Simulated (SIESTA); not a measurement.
The system is TaRu.

```
CELL_PARAMETERS angstrom
3.18700 0.00000 0.00000
0.00000 3.18700 0.00000
0.00000 0.00000 3.18700
ATOMIC_POSITIONS crystal
Ta 0.50000 0.50000 0.50000
Ru 0.00000 0.00000 0.00000
```

Base run:

| Property | Result |
| --- | --- |
| Program | SIESTA 5.4.2 |
| Functional | PBEsol |
| Potentials or basis | PseudoDojo 0.4 standard (PBEsol files) |
| Basis | DZP (energy shift 0.003 Ry; two zetas on semicore shells) |
| Grid cutoff | 800 Ry |
| Energy shift | 0.003 Ry |
| k mesh | 8 × 8 × 8 |
| Occupations | fermi-dirac, width 0.05 eV |
| Spin | no spin polarisation |

Its results: band gap on the k mesh none (metal or under the smearing width); pressure -9.4 GPa.

Question: The run is repeated on the same cell with these changes: basis from DZP (energy shift 0.003 Ry; two zetas on semicore shells) to SZP (energy shift 0.003 Ry). What comes out?

Answer: Band gap on the k mesh none (metal or under the smearing width); pressure -5.2 GPa.

Caveats: short orbitals over semicore shells can move pressures by several GPa; spin-orbit coupling is left out, which moves the levels of the heavy elements; the basis of atomic orbitals isn't converged, which shifts pressures, moduli and gaps.

Of two timed runs behind this (PBEsol band structure; inputs of 2 atoms), the shorter took 69 s of wall time and the longer 1.7 min, on one thread of Arm Neoverse V1. Launch command: `siesta TaRu.fdf > TaRu.out 2>&1`. The hosts were shared, so the times are rough.
